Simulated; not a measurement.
**How V2O5 converges under different mixers and occupations**

The cell (14 atoms) is V2O5 in the coordinates of a database entry, unrelaxed (space group P2_1/m). Forces or pressure are large there, so the entry is far from the computed equilibrium and may be faulty or of a sample under other conditions. Source: COD entry 2102582; it may be a high-temperature, high-pressure or metastable form.

```xyz
14
Lattice="6.2846 0.0000 0.0000 0.0000 3.5718 0.0000 -0.0086 0.0000 7.1140" Properties=species:S:1:pos:R:3 pbc="T T T"
V     5.0916    2.6788    0.7100
V     1.1845    0.8929    6.4040
V     1.6046    2.6788    1.9727
V     4.6714    0.8929    5.1413
O     2.7418    0.8929    5.8626
O     3.5342    2.6788    1.2514
O     0.9118    2.6788    6.8956
O     5.3643    0.8929    0.2184
O     2.0370    2.6788    3.4958
O     4.2390    0.8929    3.6182
O     6.0156    2.6788    2.1427
O     0.2605    0.8929    4.9713
O     1.6493    0.8929    1.4171
O     4.6268    2.6788    5.6969
```

Atoms are numbered from 1 in the order listed.

Level of theory: DFT, PBE, PAW, plane waves, scalar-relativistic.

```json
{
 "Plane-wave cutoff": "420 eV",
 "k-point mesh": "3×5×3 (Γ-centred)",
 "Occupations": "Gaussian smearing, 0.03 eV",
 "Spin": "collinear, starting moments V1 2.00, V2 2.00, V3 2.00, V4 2.00 μB"
}
```

The starting density is a sum of atomic densities. β is the mixing step of the charge; the magnetisation has a step of its own, which the program sets unless it is named.

Gaps of semilocal functionals run low against measured ones. Only one magnetic start was run, with no search, so the state need not be the lowest.

The run was started with:
```sh
dft run input.yaml --threads 2 --pin off --max-ram 5120MiB --backend cpu --events-out ev --progress --plain --runs-dir out
```

Machine: 2 threads of Arm Neoverse V2 (shared host).

Each row changes the named settings. The search for lower states is off throughout, and rows that name a mixer don't switch to direct minimisation unless they say so. “A, then B” is a new run with the settings A changed by B. Counts include iterations that the program adds to test a close or to solve more bands, and some failed runs stop two short of their limit.

```tsv
settings	iteration limit	outcome	wall time (s)	result against the default run
default SCF settings	default	converged in 22 iterations	27	reference
Anderson, β 0.5, history 12, no preconditioner	50	converged in 22 iterations	23	the same free energy
linear mixing, β 0.1, no preconditioner	50	not converged after 50 iterations	28	slow
linear mixing, β 0.1, no preconditioner, then mixing history raised to 8	50	converged in 37 iterations	35	the same free energy
linear mixing, β 0.1, no preconditioner, then a switch to direct minimisation allowed after 20 iterations, with a limit of 50	50	converged in 38 iterations	62	the same free energy
linear mixing, β 0.1, no preconditioner, then Kerker preconditioner added	50	not converged after 50 iterations	27	slow
linear mixing, β 0.1, no preconditioner, then β raised to 0.5	50	not converged after 50 iterations	420	cycles
Fermi–Dirac width 0.003 eV, no switch to direct minimisation	50	converged in 21 iterations	21	free energy unchanged, zero-width estimate unchanged
Broyden, β 0.4, magnetisation mixing 2.0	50	converged in 18 iterations	17	the same free energy
Broyden, β 0.4, magnetisation mixing 1.6	50	converged in 18 iterations	17	the same free energy
Fermi–Dirac width 0.001 eV, no switch to direct minimisation	50	converged in 21 iterations	21	free energy unchanged, zero-width estimate unchanged
Anderson, β 0.2, history 4, no preconditioner	50	converged in 40 iterations	36	the same free energy
Broyden, β 0.7, history 3, no preconditioner	50	converged in 40 iterations	41	the same free energy
iteration limit 12	12	not converged after 12 iterations	12	cut off early
iteration limit 12, then iteration limit raised to 200	200	converged in 22 iterations	21	the same free energy
```

With the default settings (MSR1 mixing, preconditioner Resta) the run converges, non-magnetic, a gap of 1.68 eV on the k-mesh. At the default threshold and band count the same state takes 18 iterations at best (“Broyden, β 0.4, magnetisation mixing 2.0”) and 40 at worst (“Broyden, β 0.7, history 3, no preconditioner”). 4 of 15 runs gave no result.
